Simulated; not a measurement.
**Ti₃O — ⁴⁷Ti nuclear quadrupole resonance**

Cell: a Materials Project structure (computed, not necessarily an observed phase), taken as it stands.

Space group P312 (No. 149); a = 5.1353, c = 14.2353 Å, γ = 120.00°.

```csv
site,Wyckoff,site symmetry,x,y,z
Ti1,6l,1,0.6617,0.6613,0.2555
Ti2,6l,1,0.6622,0.6621,0.9215
Ti3,6l,1,0.6672,0.9947,0.4115
O19,2h,3..,0.3333,0.6667,0.1668
O20,2i,3..,0.6667,0.3333,0.8331
O23,1b,3.2,0.0000,0.0000,0.5000
O24,1d,3.2,0.3333,0.6667,0.5000
```

One atom of each set is listed.

Method: Kohn–Sham DFT, PBE, plane waves and PAW (field gradients read without the response of the frozen cores, which leaves them typically 4 to 6 % off), scalar-relativistic, 420 eV cutoff, Γ-centred 7×7×3 k-points, Fermi–Dirac smearing 0.05 eV.

⁴⁷Ti: I = 5/2, Q = 302.0 mb (year-2017 value). Static lattice, zero field.

Q: At which frequencies do the ⁴⁷Ti NQR lines lie?

A: For I = 5/2 and η = 0 the lines are 3|C_Q|/20 and twice that; η pulls their ratio below 2. At large η the states mix, and weaker lines appear at sums of the main ones; lines under 5 % of the strongest are left out.

```
site  atoms  V_zz (10²¹ V/m²)  C_Q (MHz)     η  line frequencies (MHz)
 Ti1      6              1.39       10.2  0.74        2.25, 2.81, 5.06
 Ti2      6              0.83       6.07  0.31              1.00, 1.79
 Ti3      6              1.43       10.4  0.66              2.17, 2.92
```

Q: And for ⁴⁹Ti (I = 7/2, Q = 247.0 mb) on Ti3?

A: C_Q scales with Q to 8.52 MHz, with lines at 1.11, 1.20, 1.74, 2.31 MHz.

With no gap above 0.1 eV, as in a metal, the gradients converge slowly in k; expect changes of a tenth or more on a denser mesh. Semilocal functionals can leave a metal where correlation in the d or f shell opens a gap in the real compound, and that would change the values at and beside Ti.

Timing: the run behind this (24 atoms in its input) took 85 s (wall time) on one thread of AMD EPYC 9R14 (Zen 4), with a peak memory of 1.1 GiB. Launch command: `dft run input.yaml --threads 1 --pin off --max-ram 3072MiB --backend cpu --events-out ev --progress --plain --runs-dir out`. The host was shared, so the time is rough. The program was a development build.
